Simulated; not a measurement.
# YTlS₂ (R-3m), stationary points along a deformation path

Level of theory: DFT PBEsol, scalar-relativistic, plane waves, PAW. The runs took a 420 eV cutoff, a Γ-centred 9×9×9 mesh and Gaussian smearing (0.05 eV). Spin–orbit coupling is left out, which can shift energies with elements as heavy as these. No spin polarisation. Energies are free energies at this smearing, counted from the undisturbed cell; pressure is positive in compression.

Zero of the scan (as given, not relaxed at this level; it stands at -2.2 GPa, and it needn't be the usual structure):

```xyz
4
Lattice="2.0099 1.1604 7.4882 -2.0099 1.1604 7.4882 0.0000 -2.3208 7.4882" Properties=species:S:1:pos:R:3 pbc="T T T"
Y     0.0000    0.0000    0.0000
Tl    0.0000    0.0000   11.2323
S     0.0000    0.0000   16.4636
S     0.0000    0.0000    6.0011
```

At fixed volume and fractional coordinates, lengths along (0.000, 0.000, 1.000) are scaled against those across it; ρ is that ratio over its starting value. V = 26.198 Å³/atom. Δσ is the stress along the axis less the mean stress across it (compression positive).

```csv
ρ,ΔE (meV/atom),Δσ (GPa),space group
0.850,61.6,6.32,R-3m
0.920,17.4,3.75,R-3m
1.000,0.0,-0.11,R-3m
1.100,29.9,-5.88,R-3m
1.200,115.3,-12.29,R-3m
```

How does the stress give the slope of the energy, and where is the energy stationary?

Along the path d ln(length) is 2/3 d ln ρ on the axis and −1/3 d ln ρ across it, so dE/d ln ρ = −(2/3) V Δσ: the energy falls with ρ where Δσ is positive. Δσ vanishes or changes sign between ρ = 0.920 and 1.000, a minimum (near 1.00 by linear interpolation). Pairs of stationary points between two samples would go unseen, and could change a minimum read from distant neighbours into a maximum.

Integrate that slope from ρ = 1 to 0.850 by the trapezoid rule.

With V/N in Å³ and 1 eV/Å³ = 160.2 GPa the slopes at ρ = 1.000, 0.920, 0.850 are 11, -408, -689 meV/atom per unit of ln ρ. The steps add 16.5 + 43.4 = 60.0 meV/atom, against 61.6 from the energies; the trapezoid rule misses the curvature of the slope within each step.

Forces appear on the atoms along this scan, and letting them relax would lower the energy and soften the response.

Timing: 5 of the runs behind this (PBEsol single point; inputs of 4 atoms) took 7.8 to 8.1 s of wall time each (median 7.9 s), on one thread (processor not recorded). The program was a development build.
